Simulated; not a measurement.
Write the native input for the program that does the following.

- Task: relaxation of cell and atoms
- Functional: revPBE
- Dispersion: D4
- Potentials or basis: all-electron LAPW, scalar-relativistic
- Basis error allowed: 0.001 eV/atom
- k mesh: 10 × 10 × 10
- Occupations: fermi-dirac, width 0.05 eV
- Spin: no spin polarisation

LiO:

```
CELL_PARAMETERS angstrom
2.53812 0.00000 0.00000
0.00000 2.53812 0.00000
0.00000 0.00000 2.53812
ATOMIC_POSITIONS crystal
O 0.00000 0.00000 0.00000
Li 0.50000 0.50000 0.50000
```

The cell comes from a database or a generator and needn't be the stable form of this composition.

The input as run:

input.yaml

```yaml
crystal:
  lattice:
    - [2.538121, 0.0, 0.0]
    - [0.0, 2.538121, 0.0]
    - [0.0, 0.0, 2.538121]
  atoms:
    - { symbol: O, position: [0.0, 0.0, 0.0] }
    - { symbol: Li, position: [0.5, 0.5, 0.5] }
kpoints:
  mp_grid: { grid: [10, 10, 10] }
scf:
  occupations: { method: fermi_dirac, width: 0.05 }
hamiltonian:
  xc: revpbe
  dispersion: d4
  pseudopotentials: { kind: all_electron, lapw: { basis_error: 0.001 } }
output:
  forces: true
  stress: true
relax:
  f_tol: 0.02
  max_steps: 60
  cell: {}
```

Potentials or basis: all-electron LAPW, scalar-relativistic.

Command:

```console
$ dft run input.yaml --threads 1 --pin off --max-ram 3072MiB --backend cpu --events-out ev --progress --plain --runs-dir out
```

Results of the run:

```
Relaxed volume                         : 7.67 Å³/atom
Relaxed cell                           : a = 2.484 Å, b = 2.484 Å, c = 2.484 Å, α = 90.00°, β = 90.00°, γ = 90.00°
Space group after relaxing (to 0.05 Å) : Pm-3m (No. 221)
Energy gained by relaxing              : 8.2 meV/atom
Ionic steps                            : 5
Pressure after relaxing                : 0.0 GPa
```

It took 13 s on 1 thread of Arm Neoverse V1 (shared host), peak memory 0.24 GiB.
